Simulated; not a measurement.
Bulk crystal (TaP) after relaxation:

```
P Ta
1.0
    -1.66843    1.66843    5.70347
     1.66843   -1.66843    5.70347
     1.66843    1.66843   -5.70347
P Ta
2 2
Direct
  0.91651 0.41651 0.50000
  0.16651 0.16651 0.00000
  0.49949 0.99949 0.50000
  0.74949 0.74949 0.00000
```

Miller indices refer to the conventional cell of I4_1md (No. 109), a = 3.337 Å, b = 3.337 Å, c = 11.407 Å, α = 90.00°, β = 90.00°, γ = 90.00°.

Consider the (001) slab of 8 planes, 9.5 Å thick with 15 Å of vacuum as cut; outer planes Ta (top) and P (bottom), all atoms relaxed.

These are results of DFT PBE, scalar-relativistic, plane waves, PAW, not measurements. Cutoff 420 eV; k points 10×10×1 on the computed 8-atom cell (Γ-centred); Gaussian smearing, width 0.10 eV; no spin polarisation. A dipole correction removes the field between periodic images along c.

Q: Predict the surface energy (mean of both faces).

A: 2.46 J/m².

Q: Give the work function.

A: 4.37 eV (top), 5.36 eV (bottom).

Q: Predict the dipole of the slab along +c, per cell.

A: 0.0606 e·Å.

Q: The top two planes lie 0.947 Å apart in the bulk. How does relaxation change this?

A: The spacing becomes 0.817 Å (-13.6 %).

Slabs this thin can still miss converged surface energies by a few hundredths of a J/m² and work functions by about a tenth of an eV.

Spin-orbit coupling is left out, which matters for the bands of heavy elements.

Worked out: the slab's 8 atoms lie 3.412 eV above the same atoms in the bulk. Shared over two faces of 11.13 Å² this is 153.2 meV/Å², and 1 eV/Å² is 16.02 J/m², which gives 2.46 J/m². The cut crosses 2 bonds a cell (neighbours within 10 % of the shortest distances), so each costs 1.71 eV on this count. The faces differ by 0.98 eV because the slab carries a dipole: a dipole layer of p per area A shifts the vacuum level by e·p/(ε0·A) = 180.95 V·Å × 0.0606 e·Å / 11.13 Å² = 0.99 eV.

Wall time of the runs, where recorded: PBE single point (2 runs, 4 to 8 atoms), 12 to 16 s each; PBE relaxation (8 atoms), 1.7 min; PBE cell relaxation (4 atoms), 2.9 min. They ran on 2 threads of Arm Neoverse V2. Launch command: `dft run input.yaml --threads 2 --pin off --max-ram 5632MiB --backend cpu --events-out ev --progress --plain --runs-dir out`. This isn't a like-for-like benchmark. The hosts were shared, so the times are rough. The program was a development build.
